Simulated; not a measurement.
# NbCo2: levels along high-symmetry lines

```xyz
6
Lattice="0.0000 3.3870 3.3870 3.3870 0.0000 3.3870 3.3870 3.3870 0.0000" Properties=species:S:1:pos:R:3 pbc="T T T"
Nb    3.3870    3.3870    3.3870
Nb    5.0805    5.0805    5.0805
Co    0.8468    0.8468    0.8468
Co    0.8468    2.5402    2.5402
Co    2.5402    2.5402    0.8468
Co    2.5402    0.8468    2.5402
```

Atoms are numbered in the order listed.

The geometry is COD entry 1525052, unchecked; take it as a test cell.

Other magnetic orders may lie lower; this is the state that the run reached.

These are results of DFT, PBE, all-electron LAPW, scalar-relativistic, not measurements.

Sampling and basis: a Γ-centred 8×8×8 k mesh, Fermi–Dirac smearing of 0.08 eV, basis error target 1 meV/atom, spin-polarised from start moments Co3 2, Co4 2, Co5 2, Co6 2 μB, ending with a cell moment of 0.66 μB.

Points in fractions of the reciprocal vectors of this cell: Γ (0, 0, 0), X (0.5, 0, 0.5), U (0.625, 0.25, 0.625), K (0.375, 0.375, 0.75), L (0.5, 0.5, 0.5), W (0.5, 0.25, 0.75). The path joins them by straight lines in the order Γ–X–U–K–Γ–L–W–X; legs that retrace an earlier one aren't tabulated. Energies are in eV from the Fermi level.

Problem. Is there a gap?

Solution. none: bands cross the Fermi level, a metal.

Problem. List the levels between -20 and 9 eV at the symmetry points.

Solution. 
Γ spin-up: -8.10, -4.58, -4.14 (×3), -2.99 (×3), -2.80 (×2), -2.34 (×2), -1.10 (×3), -1.07 (×3), -0.82 (×2), -0.72 (×3), 0.59 (×3), 0.74 (×3), 1.09, 3.24 (×2), 7.40 (×3), 7.84, 8.60 (×3)
Γ spin-down: -8.09, -4.44, -4.06 (×3), -2.85 (×3), -2.67 (×2), -2.35 (×2), -1.11 (×3), -0.90 (×3), -0.64 (×2), -0.52 (×3), 0.76 (×3), 0.84 (×3), 1.10, 3.25 (×2), 7.40 (×3), 7.90, 8.67 (×3)
X spin-up: -5.29 (×2), -3.82 (×2), -3.13 (×2), -2.98 (×2), -2.80 (×2), -2.48 (×2), -2.33 (×2), -2.09 (×2), -1.79 (×2), -0.70 (×2), -0.67 (×2), -0.36 (×2), 0.56 (×2), 1.45 (×2), 2.11 (×2), 2.79 (×2), 2.95 (×2), 5.54 (×2)
X spin-down: -5.27 (×2), -3.77 (×2), -2.97 (×2), -2.85 (×2), -2.73 (×2), -2.40 (×2), -2.20 (×2), -2.01 (×2), -1.65 (×2), -0.50 (×2), -0.48 (×2), -0.25 (×2), 0.66 (×2), 1.51 (×2), 2.23 (×2), 2.80 (×2), 2.98 (×2), 5.57 (×2)
U spin-up: -5.37, -4.97, -4.20, -3.99, -3.52, -3.29, -2.97, -2.84, -2.78, -2.72, -2.49, -2.40, -2.39, -2.27, -2.05, -1.74, -1.67, -1.42, -1.08, -1.07, -0.54, -0.32, -0.04, 0.00, 0.36, 0.63, 1.06, 1.35, 1.43, 2.21, 2.42, 3.00 (×2), 3.16, 5.59, 7.46
U spin-down: -5.34, -4.95, -4.17, -3.92, -3.47, -3.16, -2.82, -2.72, -2.68, -2.59, -2.38, -2.28 (×2), -2.14, -1.96, -1.61, -1.57, -1.29, -0.91, -0.90, -0.34, -0.13, 0.10, 0.14, 0.47, 0.71, 1.12, 1.43, 1.54, 2.24, 2.45, 3.02, 3.07, 3.18, 5.62, 7.51
K spin-up: -5.37, -4.97, -4.20, -3.99, -3.52, -3.29, -2.97, -2.84, -2.78, -2.72, -2.49, -2.40, -2.39, -2.27, -2.05, -1.74, -1.67, -1.42, -1.08, -1.07, -0.54, -0.32, -0.04, 0.00, 0.36, 0.63, 1.06, 1.35, 1.43, 2.21, 2.42, 3.00 (×2), 3.16, 5.59, 7.46
K spin-down: -5.34, -4.95, -4.17, -3.92, -3.47, -3.16, -2.82, -2.72, -2.68, -2.59, -2.38, -2.28 (×2), -2.14, -1.96, -1.61, -1.57, -1.29, -0.91, -0.90, -0.34, -0.13, 0.10, 0.14, 0.47, 0.71, 1.12, 1.43, 1.54, 2.24, 2.45, 3.02, 3.07, 3.18, 5.62, 7.51
L spin-up: -5.92, -5.27, -4.14, -4.07 (×2), -3.31, -2.79 (×2), -2.58 (×2), -2.52, -2.47 (×2), -2.26, -1.87 (×2), -0.82 (×2), -0.78, -0.52 (×2), -0.38 (×2), 0.32 (×2), 0.59, 0.62, 1.03 (×2), 1.04, 3.15 (×2), 3.99, 5.02 (×2), 8.82 (×2)
L spin-down: -5.89, -5.27, -4.05, -4.02 (×2), -3.16, -2.66 (×2), -2.52 (×2), -2.40, -2.35 (×2), -2.11, -1.71 (×2), -0.63 (×2), -0.58, -0.32 (×2), -0.31 (×2), 0.33 (×2), 0.65, 0.76, 1.11, 1.17 (×2), 3.19 (×2), 4.01, 5.04 (×2), 8.85 (×2)
W spin-up: -5.13 (×2), -4.08 (×2), -3.30 (×2), -3.11 (×2), -2.67 (×2), -2.66 (×2), -2.02 (×2), -1.91 (×2), -1.69 (×2), -1.09 (×2), -0.38 (×2), 0.04 (×2), 0.59 (×2), 0.85 (×2), 2.23 (×2), 2.62 (×2), 2.71 (×2), 6.92 (×2)
W spin-down: -5.11 (×2), -4.03 (×2), -3.24 (×2), -2.96 (×2), -2.55 (×2), -2.54 (×2), -1.89 (×2), -1.79 (×2), -1.60 (×2), -0.91 (×2), -0.20 (×2), 0.19 (×2), 0.67 (×2), 0.96 (×2), 2.29 (×2), 2.63 (×2), 2.75 (×2), 6.96 (×2)

Time and hardware: the run behind this (6 atoms in its input) needed 2.7 min of wall time on 2 threads (processor not recorded). The program was a development build.
